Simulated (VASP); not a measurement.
# EuS: energy against the angle between moments

EuS, Fm-3m (no. 225), 4 atoms in the cell. PBEsol, DFT+U, constrained local moments; PAW potentials Eu, S (PBE set).

I_CONSTRAINED_M: 4; LAMBDA: 10; U: 7 eV on Eu f; LDAUTYPE: 2.

## Input

INCAR.step1:
```
SYSTEM = EuS
ALGO = All
AMIX = 0.2
AMIX_MAG = 0.8
BMIX = 1E-4
BMIX_MAG = 1E-4
EDIFF = 1E-4
ENCUT = 450
GGA = PS
GGA_COMPAT = .False.
ISMEAR = 0
ISYM = -1
I_CONSTRAINED_M = 4
LAMBDA = 1.0
LASPH = .True.
LCHARG = .True.
LDAU = .True.
LDAUJ = 0 0
LDAUL = 3 -1
LDAUPRINT = 1
LDAUTYPE = 2
LDAUU = 7 0
LMAXMIX = 6
LNONCOLLINEAR = .True.
LORBIT = 11
LREAL = .False.
LWAVE = .True.
MAGMOM = 8 0 0 8 0 0 0 0 0 0 0 0
M_CONSTR = 8 0 0 8 0 0 0 0 0 0 0 0
NBANDS = 64
NELM = 200
PREC = Accurate
RWIGS = 1.94 1.03
SIGMA = 0.05
```

INCAR.step2, as INCAR.step1 but for:
```
- EDIFF = 1E-4
- LAMBDA = 1.0
- LCHARG = .True.
- LWAVE = .True.
+ EDIFF = 1E-6
+ ICHARG = 1
+ ISTART = 1
+ LAMBDA = 10
+ LCHARG = .False.
+ LWAVE = .False.
```

INCAR.step3:
```
SYSTEM = EuS
ALGO = All
AMIX = 0.2
AMIX_MAG = 0.8
BMIX = 1E-4
BMIX_MAG = 1E-4
EDIFF = 1E-4
ENCUT = 450
GGA = PS
GGA_COMPAT = .False.
ISMEAR = 0
ISYM = -1
I_CONSTRAINED_M = 4
LAMBDA = 1.0
LASPH = .True.
LCHARG = .True.
LDAU = .True.
LDAUJ = 0 0
LDAUL = 3 -1
LDAUPRINT = 1
LDAUTYPE = 2
LDAUU = 7 0
LMAXMIX = 6
LNONCOLLINEAR = .True.
LORBIT = 11
LREAL = .False.
LWAVE = .True.
MAGMOM = 7.7274 2.0706 0 7.7274 -2.0706 0 0 0 0 0 0 0
M_CONSTR = 7.7274 2.0706 0 7.7274 -2.0706 0 0 0 0 0 0 0
NBANDS = 64
NELM = 200
PREC = Accurate
RWIGS = 1.94 1.03
SIGMA = 0.05
```

INCAR.step4, as INCAR.step3 but for:
```
- EDIFF = 1E-4
- LAMBDA = 1.0
- LCHARG = .True.
- LWAVE = .True.
+ EDIFF = 1E-6
+ ICHARG = 1
+ ISTART = 1
+ LAMBDA = 10
+ LCHARG = .False.
+ LWAVE = .False.
```

INCAR.step5:
```
SYSTEM = EuS
ALGO = All
AMIX = 0.2
AMIX_MAG = 0.8
BMIX = 1E-4
BMIX_MAG = 1E-4
EDIFF = 1E-4
ENCUT = 450
GGA = PS
GGA_COMPAT = .False.
ISMEAR = 0
ISYM = -1
I_CONSTRAINED_M = 4
LAMBDA = 1.0
LASPH = .True.
LCHARG = .True.
LDAU = .True.
LDAUJ = 0 0
LDAUL = 3 -1
LDAUPRINT = 1
LDAUTYPE = 2
LDAUU = 7 0
LMAXMIX = 6
LNONCOLLINEAR = .True.
LORBIT = 11
LREAL = .False.
LWAVE = .True.
MAGMOM = 6.9282 4 0 6.9282 -4 0 0 0 0 0 0 0
M_CONSTR = 6.9282 4 0 6.9282 -4 0 0 0 0 0 0 0
NBANDS = 64
NELM = 200
PREC = Accurate
RWIGS = 1.94 1.03
SIGMA = 0.05
```

INCAR.step6, as INCAR.step5 but for:
```
- EDIFF = 1E-4
- LAMBDA = 1.0
- LCHARG = .True.
- LWAVE = .True.
+ EDIFF = 1E-6
+ ICHARG = 1
+ ISTART = 1
+ LAMBDA = 10
+ LCHARG = .False.
+ LWAVE = .False.
```

INCAR.step7:
```
SYSTEM = EuS
ALGO = All
AMIX = 0.2
AMIX_MAG = 0.8
BMIX = 1E-4
BMIX_MAG = 1E-4
EDIFF = 1E-4
ENCUT = 450
GGA = PS
GGA_COMPAT = .False.
ISMEAR = 0
ISYM = -1
I_CONSTRAINED_M = 4
LAMBDA = 1.0
LASPH = .True.
LCHARG = .True.
LDAU = .True.
LDAUJ = 0 0
LDAUL = 3 -1
LDAUPRINT = 1
LDAUTYPE = 2
LDAUU = 7 0
LMAXMIX = 6
LNONCOLLINEAR = .True.
LORBIT = 11
LREAL = .False.
LWAVE = .True.
MAGMOM = 5.6569 5.6569 0 5.6569 -5.6569 0 0 0 0 0 0 0
M_CONSTR = 5.6569 5.6569 0 5.6569 -5.6569 0 0 0 0 0 0 0
NBANDS = 64
NELM = 200
PREC = Accurate
RWIGS = 1.94 1.03
SIGMA = 0.05
```

INCAR.step8, as INCAR.step7 but for:
```
- EDIFF = 1E-4
- LAMBDA = 1.0
- LCHARG = .True.
- LWAVE = .True.
+ EDIFF = 1E-6
+ ICHARG = 1
+ ISTART = 1
+ LAMBDA = 10
+ LCHARG = .False.
+ LWAVE = .False.
```

INCAR.step9:
```
SYSTEM = EuS
ALGO = All
AMIX = 0.2
AMIX_MAG = 0.8
BMIX = 1E-4
BMIX_MAG = 1E-4
EDIFF = 1E-4
ENCUT = 450
GGA = PS
GGA_COMPAT = .False.
ISMEAR = 0
ISYM = -1
I_CONSTRAINED_M = 4
LAMBDA = 1.0
LASPH = .True.
LCHARG = .True.
LDAU = .True.
LDAUJ = 0 0
LDAUL = 3 -1
LDAUPRINT = 1
LDAUTYPE = 2
LDAUU = 7 0
LMAXMIX = 6
LNONCOLLINEAR = .True.
LORBIT = 11
LREAL = .False.
LWAVE = .True.
MAGMOM = 4 6.9282 0 4 -6.9282 0 0 0 0 0 0 0
M_CONSTR = 4 6.9282 0 4 -6.9282 0 0 0 0 0 0 0
NBANDS = 64
NELM = 200
PREC = Accurate
RWIGS = 1.94 1.03
SIGMA = 0.05
```

INCAR.step10, as INCAR.step9 but for:
```
- EDIFF = 1E-4
- LAMBDA = 1.0
- LCHARG = .True.
- LWAVE = .True.
+ EDIFF = 1E-6
+ ICHARG = 1
+ ISTART = 1
+ LAMBDA = 10
+ LCHARG = .False.
+ LWAVE = .False.
```

INCAR.step11:
```
SYSTEM = EuS
ALGO = All
AMIX = 0.2
AMIX_MAG = 0.8
BMIX = 1E-4
BMIX_MAG = 1E-4
EDIFF = 1E-4
ENCUT = 450
GGA = PS
GGA_COMPAT = .False.
ISMEAR = 0
ISYM = -1
I_CONSTRAINED_M = 4
LAMBDA = 1.0
LASPH = .True.
LCHARG = .True.
LDAU = .True.
LDAUJ = 0 0
LDAUL = 3 -1
LDAUPRINT = 1
LDAUTYPE = 2
LDAUU = 7 0
LMAXMIX = 6
LNONCOLLINEAR = .True.
LORBIT = 11
LREAL = .False.
LWAVE = .True.
MAGMOM = 2.0706 7.7274 0 2.0706 -7.7274 0 0 0 0 0 0 0
M_CONSTR = 2.0706 7.7274 0 2.0706 -7.7274 0 0 0 0 0 0 0
NBANDS = 64
NELM = 200
PREC = Accurate
RWIGS = 1.94 1.03
SIGMA = 0.05
```

INCAR.step12, as INCAR.step11 but for:
```
- EDIFF = 1E-4
- LAMBDA = 1.0
- LCHARG = .True.
- LWAVE = .True.
+ EDIFF = 1E-6
+ ICHARG = 1
+ ISTART = 1
+ LAMBDA = 10
+ LCHARG = .False.
+ LWAVE = .False.
```

INCAR.step13:
```
SYSTEM = EuS
ALGO = All
AMIX = 0.2
AMIX_MAG = 0.8
BMIX = 1E-4
BMIX_MAG = 1E-4
EDIFF = 1E-4
ENCUT = 450
GGA = PS
GGA_COMPAT = .False.
ISMEAR = 0
ISYM = -1
I_CONSTRAINED_M = 4
LAMBDA = 1.0
LASPH = .True.
LCHARG = .True.
LDAU = .True.
LDAUJ = 0 0
LDAUL = 3 -1
LDAUPRINT = 1
LDAUTYPE = 2
LDAUU = 7 0
LMAXMIX = 6
LNONCOLLINEAR = .True.
LORBIT = 11
LREAL = .False.
LWAVE = .True.
MAGMOM = 0 8 0 0 -8 0 0 0 0 0 0 0
M_CONSTR = 0 8 0 0 -8 0 0 0 0 0 0 0
NBANDS = 64
NELM = 200
PREC = Accurate
RWIGS = 1.94 1.03
SIGMA = 0.05
```

INCAR.step14, as INCAR.step13 but for:
```
- EDIFF = 1E-4
- LAMBDA = 1.0
- LCHARG = .True.
- LWAVE = .True.
+ EDIFF = 1E-6
+ ICHARG = 1
+ ISTART = 1
+ LAMBDA = 10
+ LCHARG = .False.
+ LWAVE = .False.
```

KPOINTS:
```
k-points
0
Gamma
  5 5 5
```

POSCAR:
```
EuS
1.0
    0.0000000000      2.9785000000      2.9785000000
    2.9785000000      0.0000000000      2.9785000000
    5.9570000000      2.9785000000     -2.9785000000
Eu S
2 2
Direct
    0.0000000000      0.0000000000      0.0000000000
    0.5000000000      0.0000000000      0.5000000000
    0.7500000000      0.5000000000      0.2500000000
    0.2500000000      0.5000000000      0.7500000000
```

Commands (each step's output is kept before the next begins):
```
cat potpaw_PBE.64/Eu/POTCAR potpaw_PBE.64/S/POTCAR > POTCAR
cp INCAR.step1 INCAR
mpirun -np 4 vasp_ncl > vasp.out
cp INCAR.step2 INCAR
mpirun -np 4 vasp_ncl > vasp.out
rm WAVECAR CHGCAR CHG
cp INCAR.step3 INCAR
mpirun -np 4 vasp_ncl > vasp.out
cp INCAR.step4 INCAR
mpirun -np 4 vasp_ncl > vasp.out
rm WAVECAR CHGCAR CHG
cp INCAR.step5 INCAR
mpirun -np 4 vasp_ncl > vasp.out
cp INCAR.step6 INCAR
mpirun -np 4 vasp_ncl > vasp.out
rm WAVECAR CHGCAR CHG
cp INCAR.step7 INCAR
mpirun -np 4 vasp_ncl > vasp.out
cp INCAR.step8 INCAR
mpirun -np 4 vasp_ncl > vasp.out
rm WAVECAR CHGCAR CHG
cp INCAR.step9 INCAR
mpirun -np 4 vasp_ncl > vasp.out
cp INCAR.step10 INCAR
mpirun -np 4 vasp_ncl > vasp.out
rm WAVECAR CHGCAR CHG
cp INCAR.step11 INCAR
mpirun -np 4 vasp_ncl > vasp.out
cp INCAR.step12 INCAR
mpirun -np 4 vasp_ncl > vasp.out
rm WAVECAR CHGCAR CHG
cp INCAR.step13 INCAR
mpirun -np 4 vasp_ncl > vasp.out
cp INCAR.step14 INCAR
mpirun -np 4 vasp_ncl > vasp.out
```

## Result

- Bilinear coupling (meV per cell): 3.0
- Biquadratic coupling (meV per cell): 0.8

Energy by angle between the two moments, penalty taken off:

| Angle set | Angle reached | Energy (meV per cell) | Penalty (meV) | Moment in the sphere (muB) |
|---|---|---|---|---|
| 0 | 0.0 | 0.0 | 0.00 | 6.74 |
| 30 | 30.0 | 0.6 | 0.00 | 6.74 |
| 60 | 60.0 | 2.1 | 0.00 | 6.74 |
| 90 | 90.0 | 3.8 | 0.00 | 6.74 |
| 120 | 120.0 | 5.2 | 0.00 | 6.74 |
| 150 | 150.0 | 6.0 | 0.00 | 6.75 |
| 180 | 180.0 | 5.9 | 0.00 | 6.75 |

DFT+U with 7 eV on Eu f.

The fit is E = E0 - J cos(angle) - B cos(angle)^2.

VASP 6.6.1 took 12958 s on 4 cores (Intel Xeon 6975P-C (Granite Rapids)), a shared host.
